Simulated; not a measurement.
# Vibrational response of GeSe

All numbers below come from an electronic-structure code, DFT PBE, scalar-relativistic, plane waves, PAW. Settings: 420 eV plane-wave cutoff, Γ-centred 12×12×12 mesh, Gaussian smearing of 0.01 eV. No spin polarisation. Phonons by linear response, acoustic sum rule imposed.

The cell, relaxed at this level:
```xyz
2
Lattice="0.0000 2.8313 2.8313 2.8313 0.0000 2.8313 2.8313 2.8313 0.0000" Properties=species:S:1:pos:R:3 pbc="T T T"
Ge    0.0000    0.0000    0.0000
Se    2.8313    2.8313    2.8313
```

It was relaxed at this level from a Materials Project cell.

Question: Is this structure stable against zone-centre distortions?

Answer: No: 3 of the 3 optical modes are imaginary.

Question: List the optical modes at Γ (i marks imaginary ones).

Answer:
| frequency (THz) | degeneracy |
| --- | --- |
| 3.21i | 3 |

Timing: the PBE phonon run behind this took 34 s of wall time on one thread of Intel Xeon at 2.7 GHz, with a peak memory of 0.75 GiB. The host was shared, and the program was a development build.
